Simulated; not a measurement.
# SF6 with an F vacancy: Gradients around a point defect

Defect: an F vacancy, cell charge +1, 41 atoms; a supercell of SF6 (space group C2/m) built from a COD entry, with the ions relaxed around the defect (PBE).

Space group Cm (No. 8); a = 15.9756, b = 8.1392, c = 9.4988 Å, β = 120.70°.

| site | Wyckoff | site symmetry | x | y | z |
| --- | --- | --- | --- | --- | --- |
| S1 | 2a | m | 0.6791 | 0.0000 | 0.4040 |
| S2 | 2a | m | 0.6672 | 0.0000 | 0.8795 |
| S3 | 2a | m | 0.3368 | 0.0000 | 0.1253 |
| S4 | 2a | m | 0.3291 | 0.0000 | 0.6176 |
| S5 | 2a | m | 0.0013 | 0.0000 | 0.0007 |
| S6 | 2a | m | 0.9981 | 0.0000 | 0.4998 |
| F7 | 4b | 1 | 0.7186 | 0.1315 | 0.3349 |
| F8 | 4b | 1 | 0.2265 | 0.6383 | 0.8480 |
| F9 | 4b | 1 | 0.7771 | 0.6385 | 0.1551 |
| F10 | 4b | 1 | 0.2688 | 0.1387 | 0.6475 |
| F15 | 2a | m | 0.7550 | 0.0000 | 0.5826 |
| F16 | 2a | m | 0.7474 | 0.0000 | 0.0697 |
| F17 | 2a | m | 0.2586 | 0.0000 | 0.9356 |
| F18 | 2a | m | 0.2486 | 0.0000 | 0.4270 |
| F19 | 2a | m | 0.0719 | 0.0000 | 0.9294 |
| F20 | 2a | m | 0.0683 | 0.0000 | 0.4265 |
| F21 | 2a | m | 0.9270 | 0.0000 | 0.5726 |
| F22 | 2a | m | 0.9313 | 0.0000 | 0.0734 |
| F23 | 2a | m | 0.5871 | 0.0000 | 0.6884 |
| F24 | 2a | m | 0.4161 | 0.0000 | 0.3169 |
| F25 | 2a | m | 0.4080 | 0.0000 | 0.8067 |
| F26 | 4b | 1 | 0.5667 | 0.3612 | 0.1295 |
| F27 | 4b | 1 | 0.0629 | 0.8618 | 0.6273 |
| F28 | 4b | 1 | 0.9326 | 0.8618 | 0.3721 |
| F29 | 4b | 1 | 0.4362 | 0.3614 | 0.8730 |
| F34 | 4b | 1 | 0.6069 | 0.1316 | 0.3960 |
| F35 | 4b | 1 | 0.6079 | 0.1381 | 0.9103 |
| F36 | 4b | 1 | 0.3978 | 0.1383 | 0.0974 |
| F37 | 4b | 1 | 0.3878 | 0.1387 | 0.5862 |

One atom of each set is listed; the run and its k-mesh use a cell of 41 atoms with edges of 8.96, 8.96, 13.80 Å.

The vacancy sits at fractional position (0.5897, 0.0000, 0.1900).

Level of theory: DFT, PBE, plane waves and PAW, scalar-relativistic, 420 eV cutoff, Γ-centred 3×3×3 k-points, Fermi–Dirac smearing 0.01 eV, cell charge +1.

Conventions: |V_zz| ≥ |V_yy| ≥ |V_xx|, η = (V_xx − V_yy)/V_zz, C_Q = eQV_zz/h.

Moments used: Q(33S) = -69.40 mb. A dash for C_Q marks nuclei without such a moment.

The last gradient column comes from a run on the pure host: its own cell of 21 atoms at the same lattice, PBE, 4×4×5 k-points, ions relaxed with PBE. Small differences can come from the two k-meshes.

Task: List the sites by distance from the defect with their parameters.

Result: The run is not spin-polarised.

```json
{"site": "S1", "atoms alike": "1", "distance (Å)": "1.79", "V_zz (10²¹ V/m²)": "2.39", "η": "0.00", "C_Q (MHz)": "-4.01", "V_zz (η) in the pure host": "<0.005"}
{"site": "F7", "atoms alike": "2", "distance (Å)": "2.09", "V_zz (10²¹ V/m²)": "28.7", "η": "0.38", "C_Q (MHz)": "–", "V_zz (η) in the pure host": "28.5 (0.00)"}
{"site": "F34", "atoms alike": "2", "distance (Å)": "2.12", "V_zz (10²¹ V/m²)": "28.7", "η": "0.38", "C_Q (MHz)": "–", "V_zz (η) in the pure host": "28.5 (0.00)"}
{"site": "F36", "atoms alike": "2", "distance (Å)": "2.95", "V_zz (10²¹ V/m²)": "28.4", "η": "0.02", "C_Q (MHz)": "–", "V_zz (η) in the pure host": "28.5 (0.00)"}
{"site": "F26", "atoms alike": "2", "distance (Å)": "2.98", "V_zz (10²¹ V/m²)": "28.4", "η": "0.01", "C_Q (MHz)": "–", "V_zz (η) in the pure host": "28.4 (0.00)"}
{"site": "F35", "atoms alike": "2", "distance (Å)": "3.03", "V_zz (10²¹ V/m²)": "28.5", "η": "0.02", "C_Q (MHz)": "–", "V_zz (η) in the pure host": "28.5 (0.00)"}
{"site": "F16", "atoms alike": "1", "distance (Å)": "3.25", "V_zz (10²¹ V/m²)": "28.4", "η": "0.01", "C_Q (MHz)": "–", "V_zz (η) in the pure host": "28.5 (0.00)"}
{"site": "F15", "atoms alike": "1", "distance (Å)": "3.29", "V_zz (10²¹ V/m²)": "28.2", "η": "0.00", "C_Q (MHz)": "–", "V_zz (η) in the pure host": "28.5 (0.00)"}
{"site": "F25", "atoms alike": "1", "distance (Å)": "3.30", "V_zz (10²¹ V/m²)": "28.8", "η": "0.00", "C_Q (MHz)": "–", "V_zz (η) in the pure host": "28.5 (0.00)"}
{"site": "F24", "atoms alike": "1", "distance (Å)": "3.54", "V_zz (10²¹ V/m²)": "28.3", "η": "0.02", "C_Q (MHz)": "–", "V_zz (η) in the pure host": "28.5 (0.00)"}
{"site": "S2", "atoms alike": "1", "distance (Å)": "3.74", "V_zz (10²¹ V/m²)": "0.32", "η": "0.16", "C_Q (MHz)": "-0.529", "V_zz (η) in the pure host": "<0.005"}
{"site": "S3", "atoms alike": "1", "distance (Å)": "3.76", "V_zz (10²¹ V/m²)": "-0.10", "η": "0.27", "C_Q (MHz)": "0.168", "V_zz (η) in the pure host": "<0.005"}
{"site": "F27", "atoms alike": "2", "distance (Å)": "5.28", "V_zz (10²¹ V/m²)": "28.6", "η": "0.01", "C_Q (MHz)": "–", "V_zz (η) in the pure host": "28.4 (0.00)"}
{"site": "S6", "atoms alike": "1", "distance (Å)": "5.62", "V_zz (10²¹ V/m²)": "0.53", "η": "0.04", "C_Q (MHz)": "-0.891", "V_zz (η) in the pure host": "<0.005"}
```

The nearest sites are listed, then the nearest (where missing) and the farthest of each element: 14 of 29 sites, with |V_zz| up to 28.7 on the others.

Against the pure host, among the host's own atoms, the gradient tensor moves most on F7 at 2.09 Å, by 9.97 along its most changed direction (V_zz from 28.5 to 28.7); on S6, the farthest listed (5.62 Å), it moves by 0.53.

The defect repeats with the cell of 41 atoms, so it feels its images. S6 lies about as near to a second image as to the first, so V_zz and η there (zeros too) aren't those beside a lone defect. A uniform background compensates the cell's charge.

The relaxation (6 steps) took 5.9 min of wall time (5.8 min of CPU time) and 1.5 GiB at its peak, on 1 thread of Intel Xeon 6975P-C (Granite Rapids) (x86_64; 16 cores open to the job, memory cap 3.0 GiB, no GPU), a shared host with a load of 0.4 a core.
